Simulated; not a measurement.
This AlCl₃ structure is the end of a relaxation. It was relaxed at this level from a cell as deposited in COD.

Method: DFT PBE, scalar-relativistic, plane waves, PAW. Cutoff 420 eV, Γ-centred mesh, Gaussian smearing, no spin polarisation.

```
Al Cl
1.0
     3.01450   -5.22055    0.00000
     3.01450    5.22055    0.00000
    -1.94542    0.00000    6.77912
Al Cl
2 6
Direct
  0.83335 0.16665 0.00000
  0.16665 0.83335 0.00000
  0.07318 0.43632 0.80261
  0.56368 0.92682 0.19739
  0.92682 0.56368 0.19739
  0.43632 0.07318 0.80261
  0.20055 0.20055 0.19749
  0.79945 0.79945 0.80251
```

The zero of energy is the elements' standard structures at the same level (Cl₂ as a molecule); no fitted shifts are applied.

Question: What space group does it have?

Answer: C2/m (No. 12). Conventional cell: a = 6.029 Å, b = 10.441 Å, c = 7.053 Å, β = 106.0°. Al is surrounded by 6 Cl at 2.35 Å; Cl on a site of symmetry 1 has 2 Al at 2.35 Å; around Cl on a site of symmetry m lie 2 Al at 2.35 Å.

Question: How far does it lie from the elements in energy?

Answer: −1.558 eV/atom. A negative formation energy is needed for stability but isn't enough: competing phases decide.

Question: Is it a metal?

Answer: No, the gap on the 6×6×4 mesh is 5.29 eV.

The last run used a 6×6×4 mesh (in the run's order of axes) for its 8-atom cell and Gaussian smearing of 0.02 eV. No dispersion correction is applied, so the spacing and binding between layers, chains or molecules are poorly described. Kohn–Sham gaps at this level usually fall short of measured ones. A structure relaxed within its symmetry needn't be a true minimum.

Wall time of the runs with 8 atoms in the input, where recorded: PBE single point, 12 s; PBE cell relaxation (2 runs), 88 s to 6.1 min each. They ran on one thread of Intel Xeon at 2.5 GHz (Skylake/Cascade Lake). Launch command: `dft run input.yaml --threads 1 --pin off --max-ram 2560MiB --backend cpu --events-out ev --progress --plain --runs-dir out`. This isn't a like-for-like benchmark. The hosts were shared, so the times are rough. The program was a development build.
